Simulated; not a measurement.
Set up this calculation, as the native input.

```
Task                                : band structure
Functional                          : PBEsol
Potentials or basis                 : built-in PAW
Cutoff                              : 420 eV (not typed: the program's choice for these potentials)
k mesh                              : 5 × 5 × 5
Occupations                         : fermi-dirac, width 0.05 eV
Spin                                : spin-orbit coupling, no magnetisation
Path                                : [["G", "X", "W", "K", "G", "L", "U", "W", "L", "K"], ["U", "X"]]
Points for each segment of the path : 14
```

Crystal: In2Au.

```
Au In
1.0
     0.00000    3.25100    3.25100
     3.25100    0.00000    3.25100
     3.25100    3.25100    0.00000
Au In
1 2
Direct
  0.00000 0.00000 0.00000
  0.75000 0.75000 0.75000
  0.25000 0.25000 0.25000
```

These files were run (other wordings do the same):

input.yaml

```yaml
crystal:
  lattice:
    - [0.0, 3.251, 3.251]
    - [3.251, 0.0, 3.251]
    - [3.251, 3.251, 0.0]
  atoms:
    - { symbol: Au, position: [0.0, 0.0, 0.0] }
    - { symbol: In, position: [0.75, 0.75, 0.75] }
    - { symbol: In, position: [0.25, 0.25, 0.25] }
hamiltonian:
  xc: pbesol
  pseudopotentials: { kind: paw_fr }
magnetization:
  noncollinear: true
  spin_orbit: true
kpoints:
  mp_grid: { grid: [5, 5, 5] }
  band_path:
    path:
      - [[0.0, 0.0, 0.0], [0.5, 0.0, 0.5], [0.5, 0.25, 0.75], [0.375, 0.375, 0.75], [0.0, 0.0, 0.0], [0.5, 0.5, 0.5], [0.625, 0.25, 0.625], [0.5, 0.25, 0.75], [0.5, 0.5, 0.5], [0.375, 0.375, 0.75]]
      - [[0.625, 0.25, 0.625], [0.5, 0.0, 0.5]]
    npoints: 14
scf:
  occupations: { method: fermi_dirac, width: 0.05 }
  n_extra_bands: 7
output:
  forces: true
  stress: true
  eigenvalues: true
  fatbands: true
```

Potentials or basis: built-in PAW.

Launch:

```console
$ dft run input.yaml --threads 2 --pin off --max-ram 5632MiB --backend cpu --events-out ev --progress --plain --runs-dir out
```

It gave:

* Pressure: 0.6 GPa
* Band gap on the k mesh: none (metal or under the smearing width)

Caveat: the PAW data sets come from PBE, with cores solved anew for the run's functional, which leaves a small shift of forces and pressure.

It took 31 s on 2 threads of Intel(R) Xeon(R) 6975P-C (Granite Rapids), with other jobs on the host, peak memory 0.81 GiB.
